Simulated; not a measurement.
Bulk crystal (HfS2) after relaxation:

```cif
data_structure
_symmetry_space_group_name_H-M 'P-3m1'
_symmetry_Int_Tables_number 164
_cell_length_a 3.6514
_cell_length_b 3.6514
_cell_length_c 6.8573
_cell_angle_alpha 90.000
_cell_angle_beta 90.000
_cell_angle_gamma 120.000
_cell_volume 79.18
loop_
_atom_site_label
_atom_site_type_symbol
_atom_site_symmetry_multiplicity
_atom_site_Wyckoff_symbol
_atom_site_fract_x
_atom_site_fract_y
_atom_site_fract_z
_atom_site_occupancy
Hf1 Hf 1 a 0.00000 0.00000 0.00000 1
S1 S 2 d 0.66667 0.33333 0.78901 1
```

Miller indices refer to the conventional cell of P-3m1 (No. 164), a = 3.651 Å, b = 3.651 Å, c = 6.857 Å, α = 90.00°, β = 90.00°, γ = 120.00°. The bulk's gap is 1.25 eV.

The (100) slab of 12 planes, 11.6 Å thick with 15 Å of vacuum as cut; outer planes S (top) and S (bottom).

Theory: DFT PBE, scalar-relativistic, plane waves, PAW. Cutoff 420 eV; k points 7×4×1 on the computed 12-atom cell (Γ-centred); Gaussian smearing, width 0.05 eV; no spin polarisation. The cell repeats along c with a dipole correction in the vacuum.

Results for the relaxed slab:

```yaml
Surface_energy_mean_of_both_faces: 0.49 J/m²
Gap_of_the_slab_on_the_mesh: 1.51 eV
Bulk_valence_band_top_under_the_vacuum_level: 6.65 eV
Bulk_conduction_band_bottom_under_the_vacuum_level: 5.40 eV
```

Relaxation lowers the energy by 0.282 J/m² a face; the largest move is 0.348 Å.

```csv
plane (bottom to top),atoms,"spacing to next, bulk (Å)",relaxed (Å),change (%)
1,S,1.054,1.337,+26.8
2,Hf,1.054,0.913,-13.4
3,S,1.054,1.201,+13.9
4,S,1.054,0.952,-9.7
5,Hf,1.054,1.054,0.0
6,S,1.054,1.078,+2.3
7,S,1.054,1.054,0.0
8,Hf,1.054,0.952,-9.7
9,S,1.054,1.201,+13.9
10,S,1.054,0.913,-13.4
11,Hf,1.054,1.337,+26.8
12,S,,,
```

Spin-orbit coupling is left out, which matters for the bands of heavy elements. An odd mesh misses points on the zone edge, so a gap read on it can be too wide.

Wall-clock times, where recorded: PBE cell relaxation (3 atoms), 12 s on one thread of Intel Xeon at 2.8 GHz (Skylake/Cascade Lake); PBE single point (2 runs, 3 to 12 atoms), 14 to 84 s each on one thread of Intel Xeon Platinum 8488C (Sapphire Rapids); PBE relaxation (12 atoms), 10 min on one thread of Intel Xeon Platinum 8488C (Sapphire Rapids). Launch command of the longest: `dft run input.yaml --threads 1 --pin off --max-ram 2560MiB --backend cpu --events-out ev --progress --plain --runs-dir out`. This isn't a like-for-like benchmark. The hosts were shared, so the times are rough. The program was a development build.
